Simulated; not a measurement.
# NiSe (P6_3/mmc): one cell, many starting occupations (series 2)

Task: map the metastable states of NiSe (P6_3/mmc) by varying the start. Cell and atoms stay fixed.

Computed with an electronic-structure code (DFT PBEsol+U (U_eff = 1 eV on Ni d), plane waves, PAW, unless a step's input says otherwise).

## 1. The structure to begin with

It takes space group P6_3/mmc (No. 194, hexagonal). The conventional cell has a = 3.661 Å, b = 3.661 Å, c = 5.356 Å, α = 90.00°, β = 90.00°, γ = 120.00°. Around Ni (site symmetry -3m) lie 6 Se at 2.50 Å and 2 Ni at 2.68 Å. Se (site symmetry -6m2) has 6 Ni at 2.50 Å as nearest neighbours.

As a file:

```
CELL_PARAMETERS angstrom
3.66130 0.00000 0.00000
-1.83065 3.17078 0.00000
0.00000 0.00000 5.35620
ATOMIC_POSITIONS crystal
Ni 0.00000 0.00000 0.00000
Ni 0.00000 0.00000 0.50000
Se 0.33333 0.66667 0.25000
Se 0.66667 0.33333 0.75000
```

Magnetic order typed: opposed in the cell.

The runs: random orbitals: single harmonics, second filling; random orbitals: fully mixed, first filling; random orbitals: single harmonics, first filling; random orbitals: fully mixed, one electron fewer; random orbitals: drawn by pairs, first filling.

An earlier series on this cell reached its lowest free state from «random orbitals: single harmonics, first filling», perhaps among other starts.

## 2. Random orbitals: single harmonics, second filling

File input.yaml:

```yaml
crystal:
  lattice:
    - [3.66130116, 0.0, 0.0]
    - [-1.83065058, 3.17077982, 0.0]
    - [0.0, 0.0, 5.35620095]
  atoms:
    - { symbol: Ni, position: [0.0, 0.0, 0.0], spin: 0.3 }
    - { symbol: Ni, position: [0.0, 0.0, 0.5], spin: -0.3 }
    - { symbol: Se, position: [0.3333333333, 0.6666666667, 0.25] }
    - { symbol: Se, position: [0.6666666667, 0.3333333333, 0.75] }
basis:
  ecutwfc: 420
  ecutrho_ratio: 4
kpoints:
  mp_grid: { grid: [6, 6, 4] }
hamiltonian:
  xc: pbesol
  hubbard:
    sites:
      - { site: 0, l: d, u_eff: 1.0, starting_ns: [{ spin: up, occupation_matrix: s0up }, { spin: down, occupation_matrix: s0down }] }
      - { site: 1, l: d, u_eff: 1.0, starting_ns: [{ spin: up, occupation_matrix: s1up }, { spin: down, occupation_matrix: s1down }] }
    occupation_matrices:
      s0up:
        matrix:
          - [0.97, 0.0, 0.0, 0.0, 0.0]
          - [0.0, 0.97, 0.0, 0.0, 0.0]
          - [0.0, 0.0, 0.97, 0.0, 0.0]
          - [0.0, 0.0, 0.0, 0.02, 0.0]
          - [0.0, 0.0, 0.0, 0.0, 0.97]
      s0down:
        matrix:
          - [0.02, 0.0, 0.0, 0.0, 0.0]
          - [0.0, 0.97, 0.0, 0.0, 0.0]
          - [0.0, 0.0, 0.97, 0.0, 0.0]
          - [0.0, 0.0, 0.0, 0.97, 0.0]
          - [0.0, 0.0, 0.0, 0.0, 0.97]
      s1up:
        matrix:
          - [0.02, 0.0, 0.0, 0.0, 0.0]
          - [0.0, 0.97, 0.0, 0.0, 0.0]
          - [0.0, 0.0, 0.97, 0.0, 0.0]
          - [0.0, 0.0, 0.0, 0.97, 0.0]
          - [0.0, 0.0, 0.0, 0.0, 0.97]
      s1down:
        matrix:
          - [0.97, 0.0, 0.0, 0.0, 0.0]
          - [0.0, 0.97, 0.0, 0.0, 0.0]
          - [0.0, 0.0, 0.97, 0.0, 0.0]
          - [0.0, 0.0, 0.0, 0.02, 0.0]
          - [0.0, 0.0, 0.0, 0.0, 0.97]
    ns_hold: { iters: 12 }
scf:
  occupations: { method: gaussian, width: 0.05 }
  lower_state_search: "off"
  max_iter: 150
output:
  forces: true
  stress: true
  eigenvalues: true
  populations: true
  hubbard: { sites: [{ site: 0, l: d }, { site: 1, l: d }] }
magnetization:
  spin_polarized: true
```

The typed matrices put 0.97 on the chosen orbitals and 0.02 on the others, and are held for 12 cycles.

Command:

```bash
$ dft run input.yaml --threads 2 --pin off --max-ram 3072MiB --backend cpu --events-out ev --progress --plain --runs-dir out
```

What it wrote, cut to the lines that bear on the results:

```text
Warning: crystal.symmetry: narrowed to the stabiliser of the occupation matrices — unitary ops 12 → 4, anti-unitary 12 → 4; lowered by the specified shells (site 0, l: d), (site 1, l: d); largest admitted image defect 8.9e-16, smallest excluded 7.1e-1 — at a splitting's scale: the group [...]
Warning: RAYON_NUM_THREADS=2 ignored (pool sized by the plan → 2); use --threads N
Ni: projections on atomic orbitals take those of the free atom [Ne] 3s2 3p6 3d8 4s2, of charge +0.00 (hamiltonian.pseudopotentials.projection_atoms); the dataset's partial waves leave at most 1.6e-6 of an orbital's norm unspanned inside its sphere
Se: projections on atomic orbitals take those of the free atom [Ar] 3d10 4s2 4p4, of charge +0.00 (hamiltonian.pseudopotentials.projection_atoms); the dataset's partial waves leave at most 2.3e-6 of an orbital's norm unspanned inside its sphere
[...]
Pseudopotentials: kind: paw
Pseudopotential: Ni, paw, valence charge 18, recommended cutoff 420 eV (normal), Ni.paw
Pseudopotential: Se, paw, valence charge 16, recommended cutoff 420 eV (normal), Se.paw
Functional definition: PBEsol
[...]
Crystal: 4 atoms, lattice volume = 62.181 Å³
Basis set: ecut = 420 eV, 1193 PW (Γ), exchange–correlation on 50×50×72 points (8 copies of the dense FFT grid, shifted against one another)
Bands: 42, of which v1, the nominal top of the filled ones, is band 34 counted from 1 (33 counted from 0)
Symmetry: 4 space group operations
k-points: 47 of 144
[...]
Starting moments: Σ|m| = 0.6 μB on 2 of 4 sites
[...]
WARN: hamiltonian.hubbard: on 4 of 4 specified blocks the occupation matrix of this SCF's result fails the test of the specified filling. At site 0 ↑ (sites count from 0 in the list of atoms of the cell that this SCF solves) the least filled combination of the orbitals specified full has [...]
  atom   4  Se     0.00000000    -0.00000118     0.00005310
[...]
--- Stress (GPa, compression-positive) ---
       -4.997166      -0.000000      -0.000000
       -0.000000      -4.997144      -0.000018
       -0.000000      -0.000014      -8.421965
  P = ⅓ Tr σ = -6.1388 GPa (-61.388 kbar)
--- Band table (eV; the first three rows and the last of 94) ---
[...]
Occupation matrices written to <dir>
--- Löwdin populations: 4 sites ---
  site symbol       q [e]    m [muB]
     0     Ni     17.4840    -0.3018
     1     Ni     17.4841     0.3018
     2     Se     16.3088    -0.0000
     3     Se     16.3088    -0.0000
  spilling = 0.006094 (of n_electrons = 68.000000)
--- Occupation matrices: 2 shells (run DFT+U table (all-electron-ortho-atomic); ε = 6.37e-3) ---
  Ni0 d_3D: site group D3d (-3m)
  Ni0 d_3D up     Tr n = 4.2781  λ = 0.702 0.702 0.945 0.965 0.965  [2× xz 0.32 Eg(1.00) | z2 1.00 A1g(1.00) | 2× xy 0.32 Eg(1.00)]
  Ni0 d_3D dn     Tr n = 4.5897  λ = 0.854 0.854 0.951 0.965 0.965  [2× yz 0.29 Eg(1.00) | z2 1.00 A1g(1.00) | 2× x2-y2 0.29 Eg(1.00)]
  specified occupation → Ni0 d_3D up: matrix, ‖Δ‖_F = 0.9253, Tr Δ = -0.3781, displaced = 0.6760, d_λ = 0.7333; orbital distance = 1.0668
  specified occupation → Ni0 d_3D dn: matrix, ‖Δ‖_F = 0.9456, Tr Δ = -0.6897, displaced = 0.5864, d_λ = 0.8421; orbital distance = 1.2247
  Ni1 d_3D: site group D3d (-3m)
  Ni1 d_3D up     Tr n = 4.5897  λ = 0.854 0.854 0.951 0.965 0.965  [2× yz 0.29 Eg(1.00) | z2 1.00 A1g(1.00) | 2× x2-y2 0.29 Eg(1.00)]
  Ni1 d_3D dn     Tr n = 4.2782  λ = 0.702 0.702 0.945 0.965 0.965  [2× xz 0.32 Eg(1.00) | z2 1.00 A1g(1.00) | 2× xy 0.32 Eg(1.00)]
  specified occupation → Ni1 d_3D up: matrix, ‖Δ‖_F = 0.9456, Tr Δ = -0.6897, displaced = 0.5864, d_λ = 0.8421; orbital distance = 1.2247
  specified occupation → Ni1 d_3D dn: matrix, ‖Δ‖_F = 0.9252, Tr Δ = -0.3782, displaced = 0.6759, d_λ = 0.7333; orbital distance = 1.0668
  Tr n, λ and their labels are of the run-group-symmetrised matrices; stabiliser: 24 of 48 elements of G0×{1,Θ} (closed), max defect 6.9e-5 at τ = 1.4e-3
```

Run time: 16 s. Hardware: 2 threads of Arm Neoverse V2, shared host; peak memory 0.55 GiB.

Result: no gap, pressure -6.1 GPa, moments in spheres Ni -0.31, 0.31 μB, largest force component 0.00 eV/Å, 4 symmetry operations imposed. The program reports that the typed filling wasn't kept.

The shells' filling, with natural orbitals sorted by occupation:

```csv
shell,channel,electrons,over 0.8,0.2 to 0.8,under 0.2
Ni 3d (atom 1),up,4.28,3,2,0
Ni 3d (atom 1),down,4.59,5,0,0
Ni 3d (atom 2),up,4.59,5,0,0
Ni 3d (atom 2),down,4.28,3,2,0
```

## 3. Random orbitals: fully mixed, first filling

File input.yaml:

```yaml
crystal:
  lattice:
    - [3.66130116, 0.0, 0.0]
    - [-1.83065058, 3.17077982, 0.0]
    - [0.0, 0.0, 5.35620095]
  atoms:
    - { symbol: Ni, position: [0.0, 0.0, 0.0], spin: 2.0 }
    - { symbol: Ni, position: [0.0, 0.0, 0.5], spin: -2.0 }
    - { symbol: Se, position: [0.3333333333, 0.6666666667, 0.25] }
    - { symbol: Se, position: [0.6666666667, 0.3333333333, 0.75] }
basis:
  ecutwfc: 420
  ecutrho_ratio: 4
kpoints:
  mp_grid: { grid: [6, 6, 4] }
hamiltonian:
  xc: pbesol
  hubbard:
    sites:
      - { site: 0, l: d, u_eff: 1.0, starting_ns: [{ spin: up, occupation_matrix: s0up }, { spin: down, occupation_matrix: s0down }] }
      - { site: 1, l: d, u_eff: 1.0, starting_ns: [{ spin: up, occupation_matrix: s1up }, { spin: down, occupation_matrix: s1down }] }
    occupation_matrices:
      s0up:
        matrix:
          - [0.97, 0.0, 0.0, 0.0, 0.0]
          - [0.0, 0.97, 0.0, 0.0, 0.0]
          - [0.0, 0.0, 0.97, 0.0, 0.0]
          - [0.0, 0.0, 0.0, 0.97, 0.0]
          - [0.0, 0.0, 0.0, 0.0, 0.97]
      s0down:
        matrix:
          - [0.39509, -0.13049, -0.24829, 0.16582, 0.33087]
          - [-0.13049, 0.50825, 0.261, -0.24416, 0.28405]
          - [-0.24829, 0.261, 0.6297, 0.27856, -0.01056]
          - [0.16582, -0.24416, 0.27856, 0.73841, 0.04083]
          - [0.33087, 0.28405, -0.01056, 0.04083, 0.67855]
      s1up:
        matrix:
          - [0.62649, 0.4144, 0.17986, 0.06156, -0.02173]
          - [0.4144, 0.34018, 0.00648, 0.16069, 0.06377]
          - [0.17986, 0.00648, 0.49151, -0.43634, -0.05321]
          - [0.06156, 0.16069, -0.43634, 0.53406, -0.06402]
          - [-0.02173, 0.06377, -0.05321, -0.06402, 0.95777]
      s1down:
        matrix:
          - [0.97, 0.0, 0.0, 0.0, 0.0]
          - [0.0, 0.97, 0.0, 0.0, 0.0]
          - [0.0, 0.0, 0.97, 0.0, 0.0]
          - [0.0, 0.0, 0.0, 0.97, 0.0]
          - [0.0, 0.0, 0.0, 0.0, 0.97]
    ns_hold: until_converged
scf:
  occupations: { method: gaussian, width: 0.05 }
  lower_state_search: "off"
  max_iter: 150
output:
  forces: true
  stress: true
  eigenvalues: true
  populations: true
  hubbard: { sites: [{ site: 0, l: d }, { site: 1, l: d }] }
magnetization:
  spin_polarized: true
```

The typed matrices put 0.97 on the chosen orbitals and 0.02 on the others, and are held until the SCF converges, then released.

Command:

```bash
$ dft run input.yaml --threads 2 --pin off --max-ram 3072MiB --backend cpu --events-out ev --progress --plain --runs-dir out
```

What it wrote, cut to the lines that bear on the results:

```text
Warning: crystal.symmetry: narrowed to the stabiliser of the occupation matrices — unitary ops 12 → 2, anti-unitary 12 → 0; lowered by the specified shells (site 0, l: d), (site 1, l: d); largest admitted image defect 4.4e-16, smallest excluded 3.5e-1 — at a splitting's scale: the group [...]
Warning: RAYON_NUM_THREADS=2 ignored (pool sized by the plan → 2); use --threads N
Ni: projections on atomic orbitals take those of the free atom [Ne] 3s2 3p6 3d8 4s2, of charge +0.00 (hamiltonian.pseudopotentials.projection_atoms); the dataset's partial waves leave at most 1.6e-6 of an orbital's norm unspanned inside its sphere
Se: projections on atomic orbitals take those of the free atom [Ar] 3d10 4s2 4p4, of charge +0.00 (hamiltonian.pseudopotentials.projection_atoms); the dataset's partial waves leave at most 2.3e-6 of an orbital's norm unspanned inside its sphere
[...]
[... 4 set-up lines as earlier in the session ...]
[...]
Crystal: 4 atoms, lattice volume = 62.181 Å³
[...]
WARN: hamiltonian.hubbard: on 2 of 4 specified blocks the occupation matrix of this SCF's result fails the test of the specified filling. At site 0 ↓ (sites count from 0 in the list of atoms of the cell that this SCF solves) the least filled combination of the orbitals specified full has [...]
  spilling = 0.006094 (of n_electrons = 68.000000)
--- Occupation matrices: 2 shells (run DFT+U table (all-electron-ortho-atomic); ε = 1.69e-3) ---
  Ni0 d_3D: site group D3d (-3m)
  Ni0 d_3D up     Tr n = 4.5897  λ = 0.854 0.854 0.951 0.965 0.965  [2× xz 0.29 Eg(1.00) | z2 1.00 A1g(1.00) | 2× xy 0.29 Eg(1.00)]
  Ni0 d_3D dn     Tr n = 4.2781  λ = 0.702 0.702 0.945 0.965 0.965  [2× xz 0.32 Eg(1.00) | z2 1.00 A1g(1.00) | 2× xy 0.32 Eg(1.00)]
  specified occupation → Ni0 d_3D up: matrix, ‖Δ‖_F = 0.1655, Tr Δ = +0.2603, displaced = 0.1302, d_λ = 0.1655; orbital distance = 0.0000
  specified occupation → Ni0 d_3D dn: matrix, ‖Δ‖_F = 1.3497, Tr Δ = -1.3281, displaced = 1.1773, d_λ = 0.9650; orbital distance = 1.9137
  Ni1 d_3D: site group D3d (-3m)
  Ni1 d_3D up     Tr n = 4.2781  λ = 0.702 0.702 0.945 0.965 0.965  [2× xz 0.32 Eg(1.00) | z2 1.00 A1g(1.00) | 2× xy 0.32 Eg(1.00)]
  Ni1 d_3D dn     Tr n = 4.5897  λ = 0.854 0.854 0.951 0.965 0.965  [2× yz 0.29 Eg(1.00) | z2 1.00 A1g(1.00) | 2× x2-y2 0.29 Eg(1.00)]
  specified occupation → Ni1 d_3D up: matrix, ‖Δ‖_F = 1.2832, Tr Δ = -1.3281, displaced = 1.0950, d_λ = 0.9650; orbital distance = 1.7098
  specified occupation → Ni1 d_3D dn: matrix, ‖Δ‖_F = 0.1655, Tr Δ = +0.2603, displaced = 0.1302, d_λ = 0.1655; orbital distance = 0.0000
  Tr n, λ and their labels are of the run-group-symmetrised matrices; stabiliser: 24 of 48 elements of G0×{1,Θ} (closed), max defect 1.1e-5 at τ = 3.6e-4
```

Wall time 37 s (2 threads of Arm Neoverse V2, shared host); peak memory 0.68 GiB.

End state: no gap, pressure -6.1 GPa, moments in spheres Ni 0.31, -0.31 μB, largest force component 0.00 eV/Å, 2 symmetry operations imposed. The program reports that the typed filling wasn't kept.

How the shells are filled (orbitals counted by the eigenvalues of the occupation matrices):

```csv
shell,channel,electrons,over 0.8,0.2 to 0.8,under 0.2
Ni 3d (atom 1),up,4.59,5,0,0
Ni 3d (atom 1),down,4.28,3,2,0
Ni 3d (atom 2),up,4.28,3,2,0
Ni 3d (atom 2),down,4.59,5,0,0
```

## 4. Random orbitals: single harmonics, first filling

Edit input.yaml of step 3 so:

```diff
@@ -31,14 +31,14 @@
         matrix:
-          - [0.39509, -0.13049, -0.24829, 0.16582, 0.33087]
-          - [-0.13049, 0.50825, 0.261, -0.24416, 0.28405]
-          - [-0.24829, 0.261, 0.6297, 0.27856, -0.01056]
-          - [0.16582, -0.24416, 0.27856, 0.73841, 0.04083]
-          - [0.33087, 0.28405, -0.01056, 0.04083, 0.67855]
+          - [0.97, 0.0, 0.0, 0.0, 0.0]
+          - [0.0, 0.02, 0.0, 0.0, 0.0]
+          - [0.0, 0.0, 0.02, 0.0, 0.0]
+          - [0.0, 0.0, 0.0, 0.97, 0.0]
+          - [0.0, 0.0, 0.0, 0.0, 0.97]
       s1up:
         matrix:
-          - [0.62649, 0.4144, 0.17986, 0.06156, -0.02173]
-          - [0.4144, 0.34018, 0.00648, 0.16069, 0.06377]
-          - [0.17986, 0.00648, 0.49151, -0.43634, -0.05321]
-          - [0.06156, 0.16069, -0.43634, 0.53406, -0.06402]
-          - [-0.02173, 0.06377, -0.05321, -0.06402, 0.95777]
+          - [0.97, 0.0, 0.0, 0.0, 0.0]
+          - [0.0, 0.02, 0.0, 0.0, 0.0]
+          - [0.0, 0.0, 0.02, 0.0, 0.0]
+          - [0.0, 0.0, 0.0, 0.97, 0.0]
+          - [0.0, 0.0, 0.0, 0.0, 0.97]
       s1down:
```

The typed matrices put 0.97 on the chosen orbitals and 0.02 on the others, and are held until the SCF converges, then released.

Command:

```bash
$ dft run input.yaml --threads 2 --pin off --max-ram 3072MiB --backend cpu --events-out ev --progress --plain --runs-dir out
```

What it wrote, cut to the lines that bear on the results:

```text
Warning: RAYON_NUM_THREADS=2 ignored (pool sized by the plan → 2); use --threads N
Ni: projections on atomic orbitals take those of the free atom [Ne] 3s2 3p6 3d8 4s2, of charge +0.00 (hamiltonian.pseudopotentials.projection_atoms); the dataset's partial waves leave at most 1.6e-6 of an orbital's norm unspanned inside its sphere
Se: projections on atomic orbitals take those of the free atom [Ar] 3d10 4s2 4p4, of charge +0.00 (hamiltonian.pseudopotentials.projection_atoms); the dataset's partial waves leave at most 2.3e-6 of an orbital's norm unspanned inside its sphere
[...]
[... 4 set-up lines as earlier in the session ...]
[...]
Crystal: 4 atoms, lattice volume = 62.181 Å³
Basis set: ecut = 420 eV, 1193 PW (Γ), exchange–correlation on 50×50×72 points (8 copies of the dense FFT grid, shifted against one another)
[...]
WARN: hamiltonian.hubbard: on 2 of 4 specified blocks the occupation matrix of this SCF's result fails the test of the specified filling. At site 0 ↓ (sites count from 0 in the list of atoms of the cell that this SCF solves) the least filled combination of the orbitals specified full has [...]
  Ni0 d_3D up     Tr n = 4.5897  λ = 0.854 0.854 0.951 0.965 0.965  [2× xz 0.29 Eg(1.00) | z2 1.00 A1g(1.00) | 2× x2-y2 0.29 Eg(1.00)]
  Ni0 d_3D dn     Tr n = 4.2781  λ = 0.702 0.702 0.945 0.965 0.965  [2× xz 0.32 Eg(1.00) | z2 1.00 A1g(1.00) | 2× x2-y2 0.32 Eg(1.00)]
  specified occupation → Ni0 d_3D up: matrix, ‖Δ‖_F = 0.1655, Tr Δ = +0.2603, displaced = 0.1302, d_λ = 0.1655; orbital distance = 0.0000
  specified occupation → Ni0 d_3D dn: matrix, ‖Δ‖_F = 1.1368, Tr Δ = -1.3281, displaced = 0.9258, d_λ = 0.9650; orbital distance = 1.2031
  Ni1 d_3D: site group D3d (-3m)
  Ni1 d_3D up     Tr n = 4.2781  λ = 0.702 0.702 0.945 0.965 0.965  [2× xz 0.32 Eg(1.00) | z2 1.00 A1g(1.00) | 2× x2-y2 0.32 Eg(1.00)]
  Ni1 d_3D dn     Tr n = 4.5897  λ = 0.854 0.854 0.951 0.965 0.965  [2× xz 0.29 Eg(1.00) | z2 1.00 A1g(1.00) | 2× x2-y2 0.29 Eg(1.00)]
  specified occupation → Ni1 d_3D up: matrix, ‖Δ‖_F = 1.1368, Tr Δ = -1.3281, displaced = 0.9258, d_λ = 0.9650; orbital distance = 1.2031
  specified occupation → Ni1 d_3D dn: matrix, ‖Δ‖_F = 0.1655, Tr Δ = +0.2603, displaced = 0.1302, d_λ = 0.1655; orbital distance = 0.0000
  Tr n, λ and their labels are of the run-group-symmetrised matrices; stabiliser: 24 of 48 elements of G0×{1,Θ} (closed), max defect 1.0e-5 at τ = 2.0e-4
```

Run time: 14 s. Hardware: 2 threads of Arm Neoverse V2, shared host; peak memory 0.47 GiB.

End state: no gap, pressure -6.1 GPa, moments in spheres Ni 0.31, -0.31 μB, largest force component 0.00 eV/Å, 12 symmetry operations imposed. The program reports that the typed filling wasn't kept.

The shells' filling, with natural orbitals sorted by occupation:

```csv
shell,channel,electrons,over 0.8,0.2 to 0.8,under 0.2
Ni 3d (atom 1),up,4.59,5,0,0
Ni 3d (atom 1),down,4.28,3,2,0
Ni 3d (atom 2),up,4.28,3,2,0
Ni 3d (atom 2),down,4.59,5,0,0
```

(Part 1 of 2 ends here.)
